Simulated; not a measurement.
ReSe2 under changes of volume

One of the cells (20.683 Å³/atom); the others are scaled copies at fixed shape and fractional positions:

```
Re Se
1.0
     6.60650    0.00000    0.00000
    -3.25054    5.88107    0.00000
    -1.73319   -1.20207    6.38798
Re Se
4 8
Direct
  0.25260 0.69730 0.50570
  0.74740 0.30270 0.49430
  0.69620 0.69800 0.50630
  0.30380 0.30200 0.49370
  0.01070 0.87790 0.29110
  0.98930 0.12210 0.70890
  0.01700 0.63800 0.77800
  0.98300 0.36200 0.22200
  0.51250 0.64000 0.77720
  0.48750 0.36000 0.22280
  0.51070 0.87790 0.29110
  0.48930 0.12210 0.70890
```

```yaml
Program: an electronic-structure code
Functional: revPBE
Dispersion: D3(BJ)
Potentials_or_basis: built-in PAW
Cutoff: "420 eV (not typed: the program's choice for these potentials)"
k_mesh: 5 × 5 × 4
Occupations: fermi-dirac, width 0.05 eV
Spin: no spin polarisation
```

```tsv
volume (Å³/atom)	energy over the lowest point (meV/atom)	pressure (GPa)	gap on the mesh (eV)	largest force (eV/Å)
19.442	61.11	13.1	0.76	4.815
19.856	32.36	9.2	0.75	4.174
20.269	13.23	5.7	0.74	3.586
20.683	2.75	2.5	0.73	3.046
21.096	0.00	-0.3	0.72	2.554
21.510	?	?	?	?
21.924	14.61	-5.2	0.70	1.717
```

**Question.** What does the run at 21.510 Å³/atom give?

**Answer.** Energy over the lowest point 4.20 meV/atom; pressure -2.9 GPa; gap on the mesh 0.71 eV; largest force 2.110 eV/Å.

Worked out: A Birch-Murnaghan fit of order 3 (a polynomial in V^(-2/3)) to the other rows has its minimum at 21.05 Å³/atom with B0 = V·E''(V) = 138 GPa and B' = 4.5 at fixed shape and positions, which overstates the stiffness. It gives 4.18 meV/atom at 21.510 Å³/atom, against the run's 4.20, and -dE/dV = -2.9 GPa, against -2.9. A straight line through the other rows of the gap, of slope -0.499 eV per unit of ln V, gives 0.71 eV, against the run's 0.71.

Energies are extrapolated to zero smearing.

Caveats: odd divisions of the mesh miss points on the zone boundary, where band edges often lie, so the gap on the mesh can be too wide; spin-orbit coupling is left out, which moves the levels of the heavy elements; the PAW data sets come from PBE, with cores solved anew for the run's functional, which leaves a small shift of forces and pressure; forces of over 1 eV/Å show positions far from the minimum, so gaps and moduli don't describe the material at rest.

A mesh can miss the band edges.

Timing: 7 timed runs behind this (revPBE+D3(BJ) single point; inputs of 12 atoms) needed 48 to 85 s of wall time each (median 50 s), on 2 threads of AMD EPYC 7R43 (Zen 3). Launch command: `dft run input.yaml --threads 2 --pin off --max-ram 5120MiB --backend cpu --events-out ev --progress --plain --runs-dir out`. The hosts were shared with other jobs. The program was a development build.
